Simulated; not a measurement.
# CrAgS2 (R3m): relaxation of cell and atoms with RPBE

Aim: the relaxation of cell and atoms of CrAgS2 with RPBE.

Program: an electronic-structure code. These are calculated values, not measurements. Logs are shortened: lines on timing, memory, paths and dates and some standing lists are left out, and cuts for length are marked.

## 1. The crystal as given

It takes space group R3m (No. 160, trigonal). Conventional cell: a = 3.497 Å, b = 3.497 Å, c = 20.481 Å, α = 90.00°, β = 90.00°, γ = 120.00°. Ag (site symmetry 3m) has 4 S at 2.36 to 2.71 Å as nearest neighbours. Cr (site symmetry 3m) is surrounded by 6 S at 2.39 to 2.45 Å. S (site symmetry 3m) is surrounded by 3 Cr at 2.45 Å and 3 Ag at 2.71 Å. Around S (site symmetry 3m) lie 1 Ag at 2.36 Å and 3 Cr at 2.39 Å.

## 2. Relaxation of cell and atoms, RPBE, collinear spin, ferromagnetic start

File input.yaml:

```yaml
crystal:
  lattice:
    - [1.7487, 1.0096124157, 6.827]
    - [-1.7487, 1.0096124157, 6.827]
    - [0.0, -2.0192248315, 6.827]
  atoms:
    - { symbol: Ag, position: [0.844, 0.844, 0.844] }
    - { symbol: Cr, position: [0.0, 0.0, 0.0], spin: 3.0 }
    - { symbol: S, position: [0.2659, 0.2659, 0.2659] }
    - { symbol: S, position: [0.7287, 0.7287, 0.7287] }
hamiltonian:
  xc: rpbe
  pseudopotentials: { kind: paw }
magnetization:
  spin_polarized: true
kpoints:
  mp_grid: { grid: [9, 9, 9] }
scf:
  occupations: { method: fermi_dirac, width: 0.05 }
output:
  forces: true
  stress: true
relax:
  f_tol: 0.01
  max_steps: 40
  cell: { stress_tol: 0.05 }
```

Potentials or basis: built-in PAW.

The run is started by

```bash
$ dft run input.yaml --threads 2 --pin off --max-ram 5632MiB --backend cpu --events-out ev --progress --plain --runs-dir out
```

The program printed:

```text
Warning: RAYON_NUM_THREADS=2 ignored (pool sized by the plan → 2); use --threads N
basis.fft_grid_basis auto: the FFT boxes are laid along the combinations [[1, 0, -1], [0, 1, -1], [0, 0, 1]] of the cell's own vectors, 3.497, 3.497 and 7.119 Å long. The dense box has 24×24×48 points. Along the cell's own vectors, as sized, it would have 48×48×48, 4.00 times as many. Of the 6 symmetry operations that the crystal satisfies within crystal.symmetry.tolerance (time reversal apart; of a slab, those that keep its plane) the dense box along the cell's own vectors carries 6, and the one as laid loses 4 of those. basis.fft_grid_basis: typed keeps the cell's own vectors: state it where this run's energies or levels are differenced outside the engine with another run's, or held beside a run that keeps those vectors.
Engine: dft, x86_64-unknown-linux-gnu
Pseudopotentials: kind: paw
Pseudopotential: Ag, paw, valence charge 19, recommended cutoff 420 eV (normal), Ag.paw
Pseudopotential: Cr, paw, valence charge 14, recommended cutoff 420 eV (normal), Cr.paw
Pseudopotential: S, paw, valence charge 6, recommended cutoff 420 eV (normal), S.paw
Functional definition: RPBE
  parameter kappa = 0.804
  parameter beta = 0.06672455060314922
  exchange = rpbe_x(kappa = kappa, mu = beta*pi^2/3)
  correlation = pbe_c(beta = beta)
Crystal: 4 atoms, lattice volume = 72.319 Å³
Basis set: ecut = 420 eV, 1415 PW (Γ), FFT grids on a1−a3, a2−a3, a3, exchange–correlation on 48×48×96 points (8 copies of the dense FFT grid, shifted against one another)
Bands: 29, of which v1, the nominal top of the filled ones, is band 23 counted from 1 (22 counted from 0)
Symmetry: 6 space group operations
Space group: R3m (ITA 160), of the structure as read, at distance tolerance 4.2e-5 Å
Magnetic group: BNS 160.65 (UNI 1295), of the structure as read, at distance tolerance 4.2e-5 Å
k-points: 85 of 729 (time reversal used)
Non-local potential: Ag, projectors of the file, l = 0: 3, l = 1: 2, l = 2: 2, l = 3: 1
Non-local potential: Cr, projectors of the file, l = 0: 3, l = 1: 2, l = 2: 3, l = 3: 1
Non-local potential: S, projectors of the file, l = 0: 2, l = 1: 2, l = 2: 2
PAW form: soft (Blöchl's): semilocal exchange-correlation on the pseudo side does not see the compensation charge
PAW frozen core: Ag, regenerated for the run's functional, and the local potential with it (the file was generated under x = pbe(κ = 0.804, μ = 0.2195149727645171), c = pbe(β = 0.06672455060314922))
PAW frozen core: Cr, regenerated for the run's functional, and the local potential with it (the file was generated under x = pbe(κ = 0.804, μ = 0.2195149727645171), c = pbe(β = 0.06672455060314922))
PAW frozen core: S, regenerated for the run's functional, and the local potential with it (the file was generated under x = pbe(κ = 0.804, μ = 0.2195149727645171), c = pbe(β = 0.06672455060314922))
PAW one-centre angular grid: Ag, 590 points (default); XC on 64 Gauss nodes
PAW one-centre angular grid: Cr, 590 points (default); XC on 64 Gauss nodes
PAW one-centre angular grid: S, 110 points (default); XC on 64 Gauss nodes
Initial density: superposition of atomic densities (chi_scale 0.1, normalization cell, long waves kept (reshape's long-wave potential 0.20 eV rms))
Starting moments: Σ|m| = 3 μB on 1 of 4 sites
Initial wavefunctions: pseudopotential atomic-orbital guess
Functional: x = rpbe, c = pbe(β = 0.06672455060314922)
SCF iter   1: F=—  HF=-12795.236560 eV  |F-HF|=—  |Δ(HF+E_count)|=         —  Δρ=3.86e-2 (↑3.86e-2 ↓3.23e-2)  dr2=9.32e0  dr2_m=2.31e-1  M=2.991 μB ∫|m|=3.157 μB  β_m=0.30  ethr=3.10e-3  ⟨swp⟩=5.3  Hψ=19641  notcnv=0
Mixer restart at iter 1: flushing history
preconditioner: auto → Resta (q_TF=auto, 2.521 Å⁻¹)  ε∞=10.5  [insulator: Δε(μ)=0.167 eV  Ē_g=7.644 eV  σ=0.050 eV  W_gap=0.66  n_scr=22 (ndim 8)  ℏωp=23.5 eV  f_vac=0.000  D(μ)=0.17/eV (n_scr^D=0)  ε∞_Penn≈10.5]
spin=Collinear: Resta preconditioning applied to the charge; magnetization (m = ρ↑ − ρ↓) channel mixes plain (no charge-response kernel on spin).
SCF iter   2: F=—  HF=-12794.292779 eV  |F-HF|=—  |Δ(HF+E_count)|=   9.44e-1  Δρ=2.13e-2 (↑2.13e-2 ↓1.98e-2)  dr2=2.68e0  dr2_m=1.26e-1  M=3.000 μB ∫|m|=3.180 μB  β_m=0.43  ethr=3.10e-3  ⟨swp⟩=2.4  Hψ=8339  notcnv=0  defer=107
SCF iter   3: F=—  HF=-12793.879322 eV  |F-HF|=—  |Δ(HF+E_count)|=   4.13e-1  Δρ=1.08e-2 (↑1.08e-2 ↓9.66e-3)  dr2=5.58e-1  dr2_m=3.54e-2  M=3.000 μB ∫|m|=3.228 μB  β_m=0.52  ethr=3.10e-3  ⟨swp⟩=2.3  Hψ=7294  notcnv=0  defer=158
SCF iter   4: F=—  HF=-12793.810154 eV  |F-HF|=—  |Δ(HF+E_count)|=   6.92e-2  Δρ=3.05e-3 (↑2.26e-3 ↓3.05e-3)  dr2=2.59e-2  dr2_m=3.78e-4  M=3.000 μB ∫|m|=3.270 μB  β_m=0.63  ethr=1.24e-3  ⟨swp⟩=2.5  Hψ=7296  notcnv=0  defer=164
SCF iter   5: F=—  HF=-12793.811288 eV  |F-HF|=—  |Δ(HF+E_count)|=         —  Δρ=1.70e-3 (↑1.42e-3 ↓1.70e-3)  dr2=6.76e-3  dr2_m=5.21e-4  M=3.000 μB ∫|m|=3.289 μB  β_m=0.63  ethr=5.77e-5  ⟨swp⟩=2.8  Hψ=9435  notcnv=0  defer=165
[... 71 lines left out ...]
Basis set: ecut = 420 eV, 1463 PW (Γ), FFT grids on a1−a3, a2−a3, a3, exchange–correlation on 50×50×100 points (8 copies of the dense FFT grid, shifted against one another)
Initial wavefunctions: pseudopotential atomic-orbital guess (no wavefunctions were taken with the density)
iter 1 solved again at ethr=1.47e-7 eV; its pass at ethr=3.10e-3 eV (dr2=6.62e-5 eV) is discarded
SCF iter   1: F=—  HF=-12793.892285 eV  |F-HF|=—  |Δ(HF+E_count)|=         —  Δρ=1.93e-4 (↑1.93e-4 ↓1.13e-4)  dr2=2.97e-6  dr2_m=1.89e-6  M=3.000 μB ∫|m|=3.375 μB  β_m=0.65  ethr=1.47e-7  ⟨swp⟩=3.0  Hψ=32110  notcnv=0
preconditioner: auto → Resta (q_TF=auto, 2.495 Å⁻¹)  ε∞=9.1  [insulator: Δε(μ)=0.930 eV  Ē_g=8.003 eV  σ=0.050 eV  W_gap=1.00  n_scr=22 (ndim 8)  ℏωp=22.8 eV  f_vac=0.025  D(μ)=0.00/eV (n_scr^D=0)  ε∞_Penn≈9.1]
spin=Collinear: Resta preconditioning applied to the charge; magnetization (m = ρ↑ − ρ↓) channel mixes plain (no charge-response kernel on spin).
SCF iter   2: F=—  HF=-12793.893270 eV  |F-HF|=—  |Δ(HF+E_count)|=   9.84e-4  Δρ=7.02e-5 (↑7.02e-5 ↓4.17e-5)  dr2=7.29e-7  dr2_m=2.49e-7  M=3.000 μB ∫|m|=3.375 μB  β_m=0.63  ethr=6.59e-9  ⟨swp⟩=2.0  Hψ=8605  notcnv=0
SCF iter   3: F=—  HF=-12793.893411 eV  |F-HF|=—  |Δ(HF+E_count)|=   1.42e-4  Δρ=9.47e-6 (↑9.47e-6 ↓6.02e-6)  dr2=3.32e-8  dr2_m=7.11e-9  M=3.000 μB ∫|m|=3.375 μB  β_m=0.59  ethr=1.62e-9  ⟨swp⟩=2.0  Hψ=7820  notcnv=0
SCF iter   4: F=—  HF=-12793.893413 eV  |F-HF|=—  |Δ(HF+E_count)|=   1.68e-6  Δρ=1.82e-6 (↑1.82e-6 ↓9.84e-7)  dr2=5.00e-9  dr2_m=4.08e-10  M=3.000 μB ∫|m|=3.375 μB  β_m=0.80  ethr=7.37e-11  ⟨swp⟩=2.0  Hψ=8405  notcnv=0
SCF iter   5: F=—  HF=-12793.893413 eV  |F-HF|=—  |Δ(HF+E_count)|=   2.89e-8  Δρ=1.05e-6 (↑1.05e-6 ↓9.63e-7)  dr2=4.92e-9  dr2_m=1.43e-11  M=3.000 μB ∫|m|=3.375 μB  β_m=0.90  ethr=1.11e-11  ⟨swp⟩=2.0  Hψ=7908  notcnv=0
SCF iter   6: F=—  HF=-12793.893413 eV  |F-HF|=—  |Δ(HF+E_count)|=   8.43e-9  Δρ=7.16e-7 (↑7.16e-7 ↓3.98e-7)  dr2=6.89e-10  dr2_m=8.26e-11  M=3.000 μB ∫|m|=3.375 μB  β_m=0.87  ethr=1.09e-11  ⟨swp⟩=2.0  Hψ=8069  notcnv=0
SCF iter   7: F=—  HF=-12793.893413 eV  |F-HF|=—  |Δ(HF+E_count)|=   5.64e-7  Δρ=1.77e-7 (↑1.77e-7 ↓1.68e-7)  dr2=8.55e-11  dr2_m=2.59e-12  M=3.000 μB ∫|m|=3.375 μB  β_m=0.90  ethr=1.53e-12  ⟨swp⟩=2.2  Hψ=8642  notcnv=0
SCF iter   8: F=—  HF=-12793.893413 eV  |F-HF|=—  |Δ(HF+E_count)|=  2.66e-10  Δρ=1.28e-7 (↑1.28e-7 ↓6.42e-8)  dr2=1.61e-11  dr2_m=2.08e-12  M=3.000 μB ∫|m|=3.375 μB  β_m=0.89  ethr=1.00e-12  ⟨swp⟩=2.0  Hψ=7008  notcnv=0
SCF iter   9: F=-12793.893413 eV  HF=-12793.893413 eV  |F-HF|=3.64e-12  |Δ(HF+E_count)|=  3.27e-11  Δρ=2.45e-8 (↑2.45e-8 ↓2.35e-8)  dr2=3.94e-12  dr2_m=2.84e-14  M=3.000 μB ∫|m|=3.375 μB  ethr=1.00e-12  ⟨swp⟩=2.9  Hψ=15321  notcnv=0
SCF 6 converged in 9 iterations: F = -12793.893413 eV  dr2 = 3.94e-12
relax step   6: F+E_penalty+E_count = -12793.89341260 eV  Δ(F+E_penalty+E_count) = -1.469e-3 eV  max|allowed force component| = 8.746e-3 eV/Å  Δτ_max = 0.0000 Å  P = -0.001 GPa  Ω = 76.920 Å³  stress off target by 3.26e-2 GPa  SCF on the basis re-selected at this cell (its energy is not comparable with the rows above)  (9 SCF iters)
basis re-selected at this cell: Δ(F+E_penalty+E_count) = -1.469e-3 eV, ΔP = +0.010 GPa vs the last step (what re-selecting the basis moved, of the pressure what is left beyond the Pulay correction that the steps carried, after the strain that the cell walked since its last selection, with what the two solves' SCF thresholds leave and, on support functions, any second-order correction that the steps lacked; it is no measure of the basis error at this ecutwfc). The dense FFT grid was sized anew with the basis: this SCF ran on 25×25×50 points, the steps before it on 24×24×48, so part of this shift can come from that change (see relax.cell in the input reference). This SCF's stress stands 3.26e-2 GPa from its target on what of the cell is left free (relax.cell.stress_tol is 5.00e-2 GPa) and its largest allowed force component is 8.75e-3 eV/Å (relax.f_tol is 1.00e-2 eV/Å): within both
SCF converged after 9 iterations
Magnetization: 3.0000 μB (24.0000 up, 21.0000 down)
Absolute magnetization: 3.3771 μB (∫|ρ↑−ρ↓|, with the PAW one-centre terms)
Spin contamination: 0.0721 ħ² per cell (⟨S²⟩ above its minimum at these occupations)
Per-site moments (μB) at R_I (Å): [(0.0029564355783801162, 1.014824852331537), (2.7408930097923174, 0.9970470334628256), (-0.04493003639018152, 1.0192942109435008), (-0.08163731025124062, 0.9970470334628256)]
Free energy (F): -12793.893413 eV
Harris-Foulkes:  -12793.893413 eV  (|F-HF|=3.64e-12)
Internal energy: -12793.893407 eV  (E = F + TS)
E sigma→0 (E₀):  -12793.893410 eV
Entropy (-TS):   -0.000005 eV (-0.001 meV/atom)
Fermi energy:    9.778925 eV
--- Per-component energies (eV) ---
  E_band       = -610.518845
  E_kinetic    = 1080.951762
  E_local      = -5192.253562  (includes V_loc(G=0)·N_el)
  E_nonlocal   = 217.561090
  E_hartree    = 2265.819228
  E_xc         = -517.114735
  E_vxc        = -584.050938  (∫ρ·V_xc dr)
  E_paw        = -6320.338889  (= ΣΔE_a)
  E_vpaw       = -664.366334  (= ΣTr[D̂ρ^β])
  E_aug_tail   = 0.000729  (compensation charges beyond the density's cutoff)
  E_ewald      = -4328.284482
  E_core_change = -0.234547  (= ΣΔE_core)
  E_smearing   = -0.000005  (= −TS)
  E_closure    = -0.000000  (closes the sum)
  Σ components = -12793.893413   (vs F -12793.893413, Δ=0.00e0)
--- Forces (eV/Å), atoms counted from 1 ---
  atom   1  Ag     0.00000000    -0.00000000     0.00321560
  atom   2  Cr     0.00000000     0.00000000    -0.00874597
  atom   3  S     -0.00000000     0.00000000    -0.00062671
  atom   4  S      0.00000000    -0.00000000     0.00615696
  max |Σ_I F_I| component: 1.23e-7 eV/Å
--- Stress (GPa, compression-positive) ---
        0.015429       0.000000       0.000000
        0.000000       0.015429       0.000000
        0.000000       0.000000      -0.032623
  P = ⅓ Tr σ = -0.0006 GPa (-0.006 kbar)
--- Relaxed structure (5 steps of the walk, 5 accepted, 1 SCFs on fresh bases) ---
  F+E_penalty+E_count = -12793.89341260 eV   max|allowed force component| = 8.746e-3 eV/Å   (the final SCF, on the basis selected at the relaxed cell)
  cell:  # Å, volume = 76.9198 Å³
    - [1.7970472980234178, 1.0375257412435244, 6.875887620377633]
    - [-1.7970472980234178, 1.0375257412435244, 6.875887620377633]
    - [-4.620303613682463e-34, -2.0750514825374062, 6.875887620370035]
  atoms:
    - { symbol: Ag, position: [0.8454057149697918, 0.8454057149697918, 0.845405714969792] }
    - { symbol: Cr, position: [-0.0006181441527174547, -0.0006181441527174547, -0.0006181441527174545] }
    - { symbol: S, position: [0.2676728412950386, 0.2676728412950386, 0.26767284129503865] }
    - { symbol: S, position: [0.7261395878878866, 0.7261395878878866, 0.7261395878878868] }
```

Run time: 67 s. Hardware: 2 threads of Intel Xeon 6975P-C (Granite Rapids), shared host; peak memory 0.64 GiB.

What came out:

* Free energy: -12793.8934 eV
* Relaxed volume: 19.23 Å³/atom
* Relaxed cell: a = 7.182 Å, b = 7.182 Å, c = 7.182 Å, α = 28.98°, β = 28.98°, γ = 28.98°
* Space group after relaxing (to 0.05 Å): R3m (No. 160)
* Energy gained by relaxing: 19.7 meV/atom
* Ionic steps: 6
* Pressure after relaxing: 0.0 GPa
* Largest force after relaxing: 0.009 eV/Å
* Band gap on the k mesh: 0.93 eV
* Net moment: 3.00 μB per cell
* Absolute moment: 3.38 μB per cell
* Site moments: Ag +0.00; Cr +2.74; S -0.04, -0.08 μB

Forces in eV/Å, atoms in the order of the input:
```
Ag   0.000  0.000  0.003
Cr   0.000  0.000 -0.009
S    0.000  0.000 -0.001
S    0.000  0.000  0.006
```

The path:
```tsv
step	energy change (eV)	largest force (eV/Å)	volume (Å³)
1	0.0000	0.5097	72.32
2	-0.0690	0.2059	76.44
3	-0.0763	0.0948	76.89
4	-0.0771	0.0337	76.90
5	-0.0772	0.0087	76.92
6	-0.0786	0.0087	76.92
```

Final structure:
```xyz
4
Lattice="1.7970 1.0375 6.8759 -1.7970 1.0375 6.8759 0.0000 -2.0751 6.8759" Properties=species:S:1:pos:R:3 pbc="T T T"
Ag    0.0000    0.0000   17.4387
Cr    0.0000    0.0000   -0.0128
S     0.0000    0.0000    5.5215
S     0.0000    0.0000   14.9786
```

Caveat: odd divisions of the mesh miss points on the zone boundary, where band edges often lie, so the gap on the mesh can be too wide; the plane-wave basis is chosen anew once the cell has moved, so the energies of steps on either side of that aren't comparable; a cell with one magnetic atom can't hold antiferromagnetic order, which such compounds often take; the PAW data sets come from PBE, with cores solved anew for the run's functional, which leaves a small shift of forces and pressure.
